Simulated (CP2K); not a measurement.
TlBr:

```
Tl Br
1.0
     3.98000    0.00000    0.00000
     0.00000    3.98000    0.00000
     0.00000    0.00000    3.98000
Tl Br
1 1
Cartesian
  0.0000 0.0000 0.0000
  1.9900 1.9900 1.9900
```

Base run:

| Property | Result |
| --- | --- |
| Program | CP2K 2026.2 |
| Functional | PBE |
| Potentials or basis | GTH_SOC_POTENTIALS Tl GTH-PBE-q13, Br GTH-PBE-q7; DZVP-MOLOPT-SR-GTH basis |
| Density cutoff | 6123 eV |
| k mesh | 7 × 7 × 7 |
| Occupations | fermi-dirac, width 0.05 eV |
| Spin | spin-orbit coupling, no magnetisation |

Its results: pressure 1.6 GPa.

Question: The run is repeated on the same cell with these changes: functional from PBE to LDA. What comes out?

Answer: Pressure -2.0 GPa.

LDA binds more tightly than PBE, so the same cell stands under less pressure.

Caveats: the basis of atomic orbitals isn't converged, which shifts pressures, moduli and gaps; the potentials were made for another functional, which shifts forces and pressure (some runs).

Wall times with 2 atoms in the input: LDA band structure with spin-orbit coupling, 24 s; PBE band structure with spin-orbit coupling, 25 s. They ran on one thread of AMD EPYC 7R32 (Zen 2). Each time covers all that its run computed. The hosts were shared, so the times are rough.
